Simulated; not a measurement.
# Cu₃SbS₃, one structure, two calculations

Cell: a Materials Project structure (computed, not necessarily an observed phase), atoms as given.

Space group I-43m (No. 217); a = 10.0873 Å.

```
site  Wyckoff  site symmetry       x       y       z
 Cu1      12e           2.mm  0.0000  0.0000  0.8159
 Cu2      12d           -4..  0.0000  0.5000  0.2500
  Sb       8c            .3m  0.2250  0.7750  0.2250
   S      24g            ..m  0.3581  0.1128  0.1128
```

One atom of each set is listed; the run and its k-mesh use a cell of 28 atoms with edges of 8.74, 8.74, 8.74 Å.

First run. Method: Kohn–Sham DFT, PBE, plane waves and PAW, scalar-relativistic, 420 eV cutoff, Γ-centred 4×4×4 k-points, Fermi–Dirac smearing 0.02 eV.

| site | V_zz (10²¹ V/m²) | η |
| --- | --- | --- |
| Cu1 | 3.85 | 0.29 |
| Cu2 | -0.73 | 0.00 |
| Sb | -21.6 | 0.00 |
| S | 9.12 | 0.14 |

Second run. The same atoms and settings, except that the mesh is 5×5×5 and the Fermi–Dirac smearing is 0.05 eV.

Question: What does the second run give?

Answer: 

```csv
site,V_zz,η,change of V_zz
Cu1,3.91,0.29,+0.06
Cu2,-0.62,0.00,+0.11
Sb,-21.5,0.00,+0.11
S,9.17,0.16,+0.05
```

The largest change of V_zz is on Cu2, from -0.73 to -0.62. In per cent, |V_zz| changes by +2 on Cu, -1 on Sb, +1 on S (all sites that start above 2).

Without spin–orbit coupling (the program notes it for Sb) the gradients can shift by some per cent, and by up to a factor of two, as the program warns. With these PAW files V_zz is typically within 2 to 3 % of all-electron values, but misses above 10 % occur on Sb. Semilocal functionals make gaps too small and can close them, so the real compound need not be a metal.

Of two timed runs behind this (inputs of 28 atoms), the shorter took 3.2 min of wall time and the longer 5 min, on one thread of Arm Neoverse V1. Launch command: `dft run input.yaml --threads 1 --pin off --max-ram 2560MiB --backend cpu --events-out ev --progress --plain --runs-dir out`. The hosts were shared, so the times are rough. The program was a development build.
